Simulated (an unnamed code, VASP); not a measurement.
## One calculation of HRh, two programs

Contents of INCAR:

```
SYSTEM = HRh
PREC     = Accurate       ! precision mode
ENCUT    = 520            ! plane-wave cutoff, eV
EDIFF    = 1E-7           ! SCF threshold, eV
ISMEAR   = -1             ! smearing method
SIGMA    = 0.05           ! smearing width, eV
LREAL    = .FALSE.        ! projectors in reciprocal space
LASPH    = .TRUE.         ! aspherical terms in the spheres
NELM     = 60             ! most SCF steps
ALGO     = Normal         ! electronic algorithm
ISIF     = 2              ! what is computed and relaxed
LWAVE    = .FALSE.        ! write WAVECAR
LCHARG   = .FALSE.        ! write CHGCAR
GGA      = PE             ! functional
NBANDS   = 15             ! bands
```

Contents of KPOINTS:

```
Automatic mesh
0
G
  11 11 11
  0 0 0
```

The input POSCAR:

```
HRh
1.0
    0.0000000000      1.9852798871      1.9852798871
    1.9852798871      0.0000000000      1.9852798871
    1.9852798871      1.9852798871      0.0000000000
Rh H
1 1
Direct
    0.0000000000      0.0000000000      0.0000000000
    0.5000000000      0.5000000000      0.5000000000
```

input.yaml

```yaml
crystal:
  lattice:
    - [0.0, 1.9852798871, 1.9852798871]
    - [1.9852798871, 0.0, 1.9852798871]
    - [1.9852798871, 1.9852798871, 0.0]
  atoms:
    - { symbol: Rh, position: [0.0, 0.0, 0.0] }
    - { symbol: H, position: [0.5, 0.5, 0.5] }
hamiltonian:
  xc: pbe
  pseudopotentials: { kind: paw }
kpoints:
  mp_grid: { grid: [11, 11, 11] }
scf:
  occupations: { method: fermi_dirac, width: 0.05 }
output:
  forces: true
  stress: true
  eigenvalues: true
  write_density: true
  write_potential: true
  elf: true
  volumetric_format: npy
```

Change from the starting cell: volume scaled by 0.96.

Alike in both runs: task single point; functional PBE; k mesh 11 × 11 × 11; occupations fermi-dirac, width 0.05 eV; no spin polarisation.

|  | VASP | unnamed code |
| --- | --- | --- |
| version | VASP 6.6.1 | unnamed code |
| potentials or method | VASP PAW PBE potentials, release 64 (Rh_pv, H) | unnamed-code PAW |
| plane-wave cutoff (eV) | 520 | 420 |
| valence electrons in the cell | 16 | 18 |

VASP gave:

```
gap on the k mesh at the Fermi level (eV) : none
pressure (GPa)                            : 13.3
```

Task: What did the unnamed code give for the same quantities?

Result: gap on the k mesh at the Fermi level (eV): none; pressure (GPa): 13.4.

A gap of «none» marks a metal or a gap that the smearing closes. The two sets of potentials don't hold the same shells in valence.

Cost of the runs:

- unnamed code: 0.69 s of wall time on 2 threads of an Arm Neoverse V1, started by `dft run input.yaml --threads 2 --pin off --max-ram 5120MiB --backend cpu --events-out ev --progress --plain --runs-dir out`.

Each run was timed once on a host shared with other jobs, which can slow it. A time includes anything else that the run computed. The unnamed code was a development build.
